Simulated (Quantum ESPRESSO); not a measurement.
Crystal: CeO2.

```
CELL_PARAMETERS angstrom
0.00000 2.70365 2.70365
2.70365 0.00000 2.70365
2.70365 2.70365 0.00000
ATOMIC_POSITIONS crystal
Ce 0.00000 0.00000 0.00000
O 0.75000 0.75000 0.75000
O 0.25000 0.25000 0.25000
```

Base run:

```yaml
Program: Quantum ESPRESSO 7.5
Functional: PBE
Potentials_or_basis: SSSP 1.3 efficiency PBE
Cutoff: 748 eV
Density_cutoff: 5987 eV
k_mesh: 9 × 9 × 9
Occupations: fermi-dirac, width 0.05 eV
Spin: collinear spin, ferromagnetic start
Starting_moments: "[1.0, 0.0, 0.0] μB"
```

Its results: band gap on the k mesh 2.02 eV, indirect (least direct gap 2.08 eV); pressure 6.5 GPa; net moment 0.00 μB per cell.

Task: The run is repeated on the same cell with these changes: functional from PBE to PBEsol. What comes out?

Result: Band gap on the k mesh 2.02 eV, indirect (least direct gap 2.08 eV); pressure -0.3 GPa; net moment 0.00 μB per cell.

PBEsol binds more tightly than PBE, so the same cell stands under less pressure.

Caveats: the magnetic or orbital state may not be the lowest; spin-orbit coupling is left out, which moves the levels of the heavy elements; without U or exact exchange the f levels are misplaced, which can shift volumes; an odd mesh through Γ misses points on the zone boundary, where band edges often lie (some runs); the potentials were made for another functional, which shifts forces and pressure (some runs).

Not every run made on this cell is shown here.

Wall times with 3 atoms in the input: PBE single point, 2.8 min; PBEsol band structure, 4.2 min. They ran on one thread of Arm Neoverse V1. Each time covers all that its run computed. The hosts were shared with other jobs.
